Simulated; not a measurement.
This SbO2 structure is the end of a relaxation. It was relaxed at this level from a cell as deposited in COD.

Method: DFT PBE, scalar-relativistic, plane waves, PAW. Cutoff 420 eV, Γ-centred mesh, Gaussian smearing, no spin polarisation.

```cif
data_structure
_symmetry_space_group_name_H-M 'P 1'
_symmetry_Int_Tables_number 1
_cell_length_a 6.5934
_cell_length_b 6.5934
_cell_length_c 5.5240
_cell_angle_alpha 102.457
_cell_angle_beta 102.457
_cell_angle_gamma 43.883
_cell_volume 161.90
loop_
_atom_site_label
_atom_site_type_symbol
_atom_site_fract_x
_atom_site_fract_y
_atom_site_fract_z
_atom_site_occupancy
Sb1 Sb 0.00000 0.50000 0.00000 1
Sb2 Sb 0.50000 0.00000 0.50000 1
Sb3 Sb 0.71218 0.28782 0.25000 1
Sb4 Sb 0.28782 0.71218 0.75000 1
O1 O 0.15166 0.22604 0.68835 1
O2 O 0.77396 0.84834 0.81165 1
O3 O 0.84834 0.77396 0.31165 1
O4 O 0.22604 0.15166 0.18835 1
O5 O 0.67977 0.50841 0.96566 1
O6 O 0.49159 0.32023 0.53434 1
O7 O 0.32023 0.49159 0.03434 1
O8 O 0.50841 0.67977 0.46566 1
```

Energies over the elements count from the elements' standard structures at the same level (O₂ as a molecule), with no fitted energy shifts.

Task: Find its symmetry and describe it.

Result: C2/c (No. 15). Conventional cell: a = 12.232 Å, b = 4.927 Å, c = 5.524 Å, β = 103.4°. Around Sb on a site of symmetry -1 lie 6 O at 2.00–2.04 Å; Sb on a site of symmetry 2 has 2 O at 2.06 Å and 2 O at 2.24 Å; around O on its first site lie 2 Sb at 2.00–2.01 Å; O on its second site is surrounded by 2 Sb at 2.04–2.06 Å and 1 Sb at 2.24 Å.

Task: What is its formation energy per atom?

Result: −1.308 eV/atom. It lies below the elements, which doesn't yet make it stable against other compounds or structures.

Task: Is it a metal?

Result: No, the gap on the 6×6×6 mesh is 2.06 eV.

The last run used a 6×6×6 mesh for its 12-atom cell and Gaussian smearing of 0.02 eV. Spin–orbit coupling, which can matter for Sb, is left out. Kohn–Sham gaps at this level usually fall short of measured ones. The missing spin–orbit coupling can work the other way here. Symmetry constrained the relaxation, so the result can be a saddle point.

Wall times with 12 atoms in the input, where recorded: PBE single point, 16 s; PBE cell relaxation (2 runs), 2.3 to 3.8 min each. They ran on one thread of Arm Neoverse V1. Launch command: `dft run input.yaml --threads 1 --pin off --max-ram 2560MiB --backend cpu --events-out ev --progress --plain --runs-dir out`. This isn't a like-for-like benchmark. The hosts were shared with other jobs. The program was a development build.
